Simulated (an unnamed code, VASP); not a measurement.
**One calculation of Al3Ni2, two programs**

```
CELL_PARAMETERS angstrom
3.99420 0.00000 0.00000
-1.99710 3.45907 0.00000
0.00000 0.00000 4.88086
ATOMIC_POSITIONS crystal
Al 0.00000 0.00000 0.00000
Al 0.33333 0.66667 0.64808
Al 0.66667 0.33333 0.35192
Ni 0.33333 0.66667 0.14657
Ni 0.66667 0.33333 0.85343
```

The cell comes from a database or a generator and needn't be the stable form of this composition.

Alike in both runs: task single point; functional PBE; k mesh 6 × 6 × 4; occupations gaussian, width 0.1 eV; no spin polarisation.

```csv
,VASP,unnamed code
version,VASP 6.6.1,unnamed code
potentials or method,"VASP PAW PBE potentials, release 64 (Al, Ni)","scalar-relativistic, plane waves, PAW"
plane-wave cutoff (eV),520,420
valence electrons in the cell,29,45
```

|  | VASP | unnamed code | unnamed code less VASP |
| --- | --- | --- | --- |
| gap on the k mesh at the Fermi level (eV) | none | none | - |
| pressure (GPa) | 4.2 | 4.2 | +0.03 |
| largest component of the traceless stress (GPa) | 2.14 | 2.13 | -0.015 |
| rms of the force components (eV/Å) | 0.044 | 0.042 | -0.0018 |

Atom by atom the forces differ by 0.004 eV/Å (rms over components). A gap of «none» marks a metal or a gap that the smearing closes. The two sets of potentials don't hold the same shells in valence. The unnamed code warned: «structure_snapped_to_symmetry».

Spin polarisation is off, so any magnetic state and its effect on volume and gap are missing.
